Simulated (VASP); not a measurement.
# AlP (F-43m) in VASP: a series of runs, part 2 of 4

VASP 6.6.1.

### 3 RPA correlation energy, PBE (volume scaled by 1.04)

Input file POSCAR:

```
AlP
1.0
    0.0000000000      2.7613659551      2.7613659551
    2.7613659551      0.0000000000      2.7613659551
    2.7613659551      2.7613659551      0.0000000000
P Al
1 1
Direct
    0.7500000000      0.7500000000      0.7500000000
    0.0000000000      0.0000000000      0.0000000000
```

Input file INCAR.step1:

```
SYSTEM = AlP
ALGO = Fast ; EDIFF = 1E-8
ENCUT = 400 ; GGA = PE
ISMEAR = 0 ; LASPH = .TRUE.
LCHARG = .FALSE. ; LREAL = .FALSE.
LWAVE = .TRUE. ; NELM = 100
PREC = Accurate ; SIGMA = 0.05
```

Input file INCAR.step2:

```
SYSTEM = AlP
AEXX = 1.0 ; AGGAC = 0.0
ALDAC = 0.0 ; ALGO = EIGENVAL
EDIFF = 1E-8 ; ENCUT = 400
GGA = PE ; ISMEAR = 0
ISTART = 1 ; LASPH = .TRUE.
LCHARG = .FALSE. ; LHFCALC = .TRUE.
LREAL = .FALSE. ; LWAVE = .FALSE.
NELM = 1 ; PREC = Accurate
PRECFOCK = Fast ; SIGMA = 0.05
```

Input file INCAR.step3:

```
SYSTEM = AlP
ALGO = Exact ; EDIFF = 1E-8
ENCUT = 400 ; GGA = PE
ISMEAR = 0 ; ISTART = 1
LASPH = .TRUE. ; LCHARG = .FALSE.
LOPTICS = .TRUE. ; LREAL = .FALSE.
LWAVE = .TRUE. ; NBANDS = 778
NELM = 1 ; PREC = Accurate
SIGMA = 0.05
```

Input file INCAR.step4:

```
SYSTEM = AlP
ALGO = ACFDT ; EDIFF = 1E-8
ENCUT = 400 ; ENCUTGW = 250
GGA = PE ; ISMEAR = 0
ISTART = 1 ; LASPH = .TRUE.
LCHARG = .FALSE. ; LREAL = .FALSE.
LWAVE = .FALSE. ; NBANDS = 778
NELM = 100 ; NOMEGA = 12
PREC = Accurate ; PRECFOCK = Fast
SIGMA = 0.05
```

Input file KPOINTS:

```
k-points
0
G
  4 4 4
  0 0 0
```

Potentials or basis: VASP PAW PBE potentials, release 64 (P_GW, Al_GW).

Command:

```bash
> cat potpaw_PBE.64/P_GW/POTCAR potpaw_PBE.64/Al_GW/POTCAR > POTCAR
> cp INCAR.step1 INCAR
> mpirun -np 1 vasp_std > vasp.out
> cp INCAR.step2 INCAR
> mpirun -np 1 vasp_std > vasp.out
> cp INCAR.step3 INCAR
> mpirun -np 1 vasp_std > vasp.out
> cp INCAR.step4 INCAR
> mpirun -np 1 vasp_std > vasp.out
```

OUTCAR:

```text
SYSTEM = AlP
   EDIFF = 1E-8
   ENCUT = 400
   ENCUTGW = 250
   GGA = PE
   ISMEAR = 0
   ISTART = 1
   LASPH = .TRUE.
   LREAL = .FALSE.
   NELM = 100
   PREC = Accurate
   PRECFOCK = Fast

 ion  position               nearest neighbor table
   1  0.750  0.750  0.750-   2 2.39   2 2.39   2 2.39   2 2.39
   2  0.000  0.000  0.000-   1 2.39   1 2.39   1 2.39   1 2.39

  LATTYP: Found a face centered cubic cell.
 ALAT       =     5.5227319102

  Lattice vectors:

 A1 = (   0.0000000000,   2.7613659551,   2.7613659551)
 A2 = (   2.7613659551,   0.0000000000,   2.7613659551)
 A3 = (   2.7613659551,   2.7613659551,   0.0000000000)

Analysis of symmetry for initial positions (statically):
=====================================================================
 Subroutine PRICEL returns:
 Original cell was already a primitive cell.

 Routine SETGRP: Setting up the symmetry group for a
 face centered cubic supercell.

 Subroutine GETGRP returns: Found 24 space group operations
 (whereof 24 operations were pure point group operations)
 out of a pool of 48 trial point group operations.

The static configuration has the point symmetry T_d .

Analysis of symmetry for dynamics (positions and initial velocities):
=====================================================================
 Subroutine PRICEL returns:
 Original cell was already a primitive cell.

 Routine SETGRP: Setting up the symmetry group for a
 face centered cubic supercell.

 Subroutine GETGRP returns: Found 24 space group operations
 (whereof 24 operations were pure point group operations)
[... 62 lines left out ...]
  0.250000  0.250000  0.000000      6.000000
  0.500000  0.250000  0.000000     24.000000
 -0.250000  0.250000  0.000000     12.000000
  0.500000  0.500000  0.000000      3.000000
 -0.250000  0.500000  0.250000      6.000000
   k-points           NKPTS =      8   k-points in BZ     NKDIM =     64   number of bands    NBANDS=    778
   number of dos      NEDOS =    301   number of ions     NIONS =      2
   total plane-waves  NPLWV =  21952
   dimension x,y,z NGX =    28 NGY =   28 NGZ =   28
   dimension x,y,z NGXF=    56 NGYF=   56 NGZF=   56
   ions per type =               1   1
   NGX,Y,Z   is equivalent  to a cutoff of  11.92, 11.92, 11.92 a.u.
   NGXF,Y,Z  is equivalent  to a cutoff of  23.84, 23.84, 23.84 a.u.
 SYSTEM =  AlP
   PREC   = accura    normal or accurate (medium, high low for compatibility)
   ISTART =      1    job   : 0-new  1-cont  2-samecut
   ICHARG =      0    charge: 1-file 2-atom 10-const
   ISPIN  =      1    spin polarized calculation?
   LNONCOLLINEAR =      F non collinear calculations
   LSORBIT =      F    spin-orbit coupling
   LASPH  =      T    aspherical Exc in radial PAW
   ENCUT  =  400.0 eV  29.40 Ry    5.42 a.u.   6.37  6.37  6.37*2*pi/ulx,y,z
   NELM   =    100;   NELMIN=  2; NELMDL=  0     # of ELM steps
   EDIFF  = 0.1E-07   stopping-criterion for ELM
   LREAL  =      F    real-space projection
   EDIFFG = 0.1E-06   stopping-criterion for IOM
   NSW    =      0    number of steps for IOM
   IBRION =     -1    ionic relax: 0-MD 1-quasi-New 2-CG
   NFREE  =      0    steps in history (QN), initial steepest desc. (CG)
   ISIF   =      0    stress and relaxation
   ISYM   =      3    0-nonsym 1-usesym 2-fastsym
   POTIM  = 0.5000    time-step for ionic-motion
   TEBEG  =    0.0;   TEEND  =   0.0 temperature during run
   PSTRESS=    0.0 pullay stress
   NELECT =       8.0000    total number of electrons
   NUPDOWN=      -1.0000    fix difference up-down
   EMIN   =  10.00;   EMAX   =-10.00  energy-range for DOS
   EFERMI =   0.00;   METHOD = LEGACY
   ISMEAR =     0;   SIGMA  =   0.05  broadening in eV -4-tet -1-fermi 0-gaus
   EFERMI_NEDOS =   21; number of points for ismear=-14 and -15
   IALGO  =     38    algorithm
   IMIX   =      4    mixing-type and parameters
     AMIX     =   0.40;   BMIX     =  1.00
     AMIX_MAG =   1.60;   BMIX_MAG =  1.00
  volume/ion in A,a.u.               =      21.06       142.09
  Fermi-wavevector in a.u.,A,eV,Ry     =   0.941104  1.778428 12.050359  0.885676
  Thomas-Fermi vector in A             =   2.068582
   LORBIT       =      0    0 simple, 1 ext, 2 COOP (PROOUT), +10 PAW based schemes
   GGA     = PE    functional components
   LHFCALC =     T    Hartree Fock is set to
   PRECFOCK=fast      Normal, Fast or Accurate (Low or Medium for compatibility)
   ENCUT4O =  -1.0   cutoff for four orbital integrals eV
   NKREDX  =     1    reduce k-point grid by
   NKREDY  =     1    reduce k-point grid by
   NKREDZ  =     1    reduce k-point grid by
   AEXX    =    1.0000 exact exchange contribution
   HFSCREEN=    0.0000 screening length (either q_TF or 0.3 A-1)
   HFSCREENC=   0.0000 screening length for correlation (either q_TF or 0.3 A-1)
   ENCUTFOCK=  -1.0 apply spherical cutoff to Coloumb kernel
   IVDW    =     0    specifies the selected vdW correction
   LEPSILON=     F    determine dielectric tensor
   LRPA    =     F    only Hartree local field effects (RPA)
   LRPAFORCE           =     F    calculate RPA forces
   ENCUTGW             = 250.0    cutoff for response function in eV
   ENCUTGWSOFT         = 200.0    soft cutoff for Coulomb kernel in GW response function in eV
   ENCUTLF             =  -1.0    cutoff for local field effects
   NELMGW              =     1    number of iterations in solving QP/BSE equation
   NELMHF              =     1    number of iterations in the inner HF iteration
   NKREDLFX            =     1    NKREDLFY  =   1   NKREDLFZ  =   1
 non-spin polarized calculation
 Gauss-broadening in eV      SIGMA  =   0.05
  energy-cutoff  :      400.00
  volume of cell :       42.11
 maximum number of plane-waves:       778
 NGX is ok and might be reduce to    28
  NGX = 16; NGY = 16; NGZ = 16
   NGX = 13   NGY = 13   NGZ = 13
 maximum number of plane-waves:       388

      cutoff energy     smooth cutoff   RPA   correlation   Hartree contr. to MP2
---------------------------------------------------------------------------------
            250.000           200.000      -11.6927783236      -18.8995799913
            238.095           190.476      -11.6664471032      -18.8717628601
            226.757           181.406      -11.6383938399      -18.8420745059
            215.959           172.768      -11.6081218887      -18.8099805248
            205.676           164.541      -11.5756945413      -18.7755380274
            195.882           156.705      -11.5410541172      -18.7386608303
            186.554           149.243      -11.5036073798      -18.6986893967
            177.670           142.136      -11.4637947167      -18.6560584942
  linear regression
  converged value                          -12.0346677768      -19.2633768760
```

OUTCAR.step1:

```text
SYSTEM = AlP
   EDIFF = 1E-8
   ENCUT = 400
   GGA = PE
   ISMEAR = 0
   LASPH = .TRUE.
   LREAL = .FALSE.
[... 292 lines left out ...]
      4.14205      4.14205      4.14205        -0.000000     -0.000000     -0.000000
      0.00000      0.00000      0.00000         0.000000      0.000000      0.000000
 -----------------------------------------------------------------------------------
    total drift:                                0.000001      0.000001      0.000001

  FREE ENERGIE OF THE ION-ELECTRON SYSTEM (eV)
  ---------------------------------------------------
  free  energy   TOTEN  =       -10.2866916228 eV

  energy  without entropy=      -10.2866916228  energy(sigma->0) =      -10.28669162
```

OUTCAR.step2:

```text
SYSTEM = AlP
   AEXX = 1.0
   EDIFF = 1E-8
   ENCUT = 400
   GGA = PE
   ISMEAR = 0
[... 296 lines left out ...]
      4.14205      4.14205      4.14205         0.000000     -0.000000     -0.000000
      0.00000      0.00000      0.00000        -0.000000      0.000000      0.000000
 -----------------------------------------------------------------------------------
    total drift:                               -0.000005     -0.000001     -0.000003

  FREE ENERGIE OF THE ION-ELECTRON SYSTEM (eV)
  ---------------------------------------------------
  free  energy   TOTEN  =       -17.6039759055 eV

  energy  without entropy=      -17.6039759055  energy(sigma->0) =      -17.60397591
```

Wall time 8.5 min (1 thread of Intel Xeon 6975P-C (Granite Rapids), shared host); peak memory 0.81 GiB.

Results:

```
Band gap on the k mesh, mean-field level : 1.62 eV, indirect (least direct gap 3.00 eV)
RPA correlation energy                   : -6.017 eV/atom
RPA total energy per cell                : -29.639 eV
RPA correlation energy per cell          : -12.035 eV
```

Levels at points of the mesh, in eV from the valence-band top:
```tsv
k point	band 2	band 3	band 4	band 5	band 6	band 7
(0.00, 0.00, 0.00)	0.00	0.00	0.00	3.00	4.49	4.49
(0.50, 0.00, 0.00)	-5.40	-0.75	-0.75	2.67	4.78	4.78
(0.50, 0.50, 0.00)	-5.21	-2.04	-2.04	1.62	2.46	10.76
```

Caveat: the k mesh is coarse (spacing up to 0.49 Å⁻¹), so the values aren't converged.

(Part 2 of 4 ends here.)
